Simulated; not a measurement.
The system is SrFeO3.

```xyz
5
Lattice="3.8288 0.0000 0.0000 0.0000 3.8288 0.0000 0.0000 0.0000 3.8288" Properties=species:S:1:pos:R:3 pbc="T T T"
Sr    0.0000    0.0000    0.0000
Fe    1.9144    1.9144    1.9144
O     1.9144    1.9144    0.0000
O     1.9144    0.0000    1.9144
O     0.0000    1.9144    1.9144
```

The cell is a database's computed one.

- Program: an electronic-structure code
- Task: single point
- Functional: PBEsol
- Potentials or basis: built-in PAW
- Cutoff: 420 eV (not typed: the program's choice for these potentials)
- k mesh: 7 × 7 × 7
- Occupations: fermi-dirac, width 0.05 eV
- Spin: collinear spin, ferromagnetic start
- Starting moments: [0.0, 3.0, 0.0, 0.0, 0.0] μB

On this cell: pressure -6.2 GPa; largest force zero by symmetry; net moment 3.33 μB per cell; site moments Sr +0.01; Fe +2.56; O +0.15 μB; band gap on the k mesh none (metal or under the smearing width).

The same run follows on a disturbed copy (atoms moved at random, drawn with an rms of 0.05 Å):

```
Sr Fe O
1.0
     3.82881    0.00000    0.00000
     0.00000    3.82881    0.00000
     0.00000    0.00000    3.82881
Sr Fe O
1 1 3
Direct
  0.01622 0.99357 0.99312
  0.50337 0.49486 0.50026
  0.50995 0.50521 0.98487
  0.51667 0.00017 0.49086
  0.02066 0.50589 0.50526
```

Task: What changes?

Result: The energy (extrapolated to zero smearing) moves by +7.5 meV/atom; pressure -5.5 GPa; largest force 0.601 eV/Å; net moment 3.30 μB per cell; site moments Sr +0.01; Fe +2.49; O +0.15 μB; band gap on the k mesh none (metal or under the smearing width).

Forces on the atoms (eV/Å):
```
Sr  -0.107  0.075  0.053
Fe   0.386  0.132 -0.236
O    0.124 -0.142  0.571
O    0.013  0.089 -0.078
O   -0.415 -0.154 -0.311
```

Stress tensor (GPa, compression positive):
```
-5.14  0.02  0.10
 0.02 -5.97  0.02
 0.10  0.02 -5.33
```

Caveats: a cell with one magnetic atom can't hold antiferromagnetic order, which such compounds often take; semilocal functionals often make such compounds metallic where correlation or magnetic order opens a gap, which also shifts bond lengths; the PAW data sets come from PBE, with cores solved anew for the run's functional, which leaves a small shift of forces and pressure.

Timing: of two timed runs behind this (PBEsol single point; inputs of 5 atoms), the shorter took 6.5 s of wall time and the longer 48 s, on one thread of Intel Xeon at 2.3 GHz. Launch command: `dft run input.yaml --threads 1 --pin off --max-ram 3584MiB --backend cpu --events-out ev --progress --plain --runs-dir out`. The hosts were shared, so the times are rough. The program was a development build.
